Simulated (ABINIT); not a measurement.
Crystal: MgSe.

```
Se Mg
1.0
     0.00000    2.72550    2.72550
     2.72550    0.00000    2.72550
     2.72550    2.72550    0.00000
Se Mg
1 1
Direct
  0.50000 0.50000 0.50000
  0.00000 0.00000 0.00000
```

Program: ABINIT 10.8.3 (patched build). Alike in all runs: no spin polarisation; cell as given.

Order these runs on this cell by their band gap on the k mesh, lowest first.
A. level PBE0; potentials or basis SG15 NC PBE v1.2; k mesh 6 × 6 × 6; cutoff (eV) 871; smearing fixed; most SCF steps 60
B. level PBE; potentials or basis JTH PAW PBE v2.0; k mesh 8 × 8 × 8; cutoff (eV) 517; smearing fermi-dirac 0.05 eV; fine-grid cutoff 1034.03 eV
C. level LDA; potentials or basis JTH PAW LDA v2.0; k mesh 8 × 8 × 8; cutoff (eV) 517; smearing fermi-dirac 0.05 eV; fine-grid cutoff 1034.03 eV
D. level TB-mBJ; potentials or basis JTH PAW LDA v2.0; k mesh 8 × 8 × 8; cutoff (eV) 626; smearing fermi-dirac 0.05 eV; fine-grid cutoff 1224.51 eV
E. level r2SCAN; potentials or basis JTH PAW PBE v2.0; k mesh 8 × 8 × 8; cutoff (eV) 626; smearing fermi-dirac 0.05 eV; fine-grid cutoff 1224.51 eV

C (1.65 eV), B (1.80 eV), E (2.49 eV), D (2.89 eV), A (3.30 eV).

Caveats: the constant c of TB-mBJ comes from the pseudo density here, which moves gaps by up to 0.3 eV between sets of potentials (some runs).

A k mesh can miss the band edges.

Not every run made on this cell is shown here.

Wall times with 2 atoms in the input: PBE single point, 15 s on one thread; LDA band structure, 32 s on one thread; r2SCAN band structure, 2.5 min on one thread; TB-mBJ band structure, 4.2 min on one thread; PBE0 single point, 21 min on 8 MPI ranks. They ran on various Arm Neoverse and Intel Xeon processors. The times give a sense of scale, and aren't a controlled comparison. The hosts were shared with other jobs.
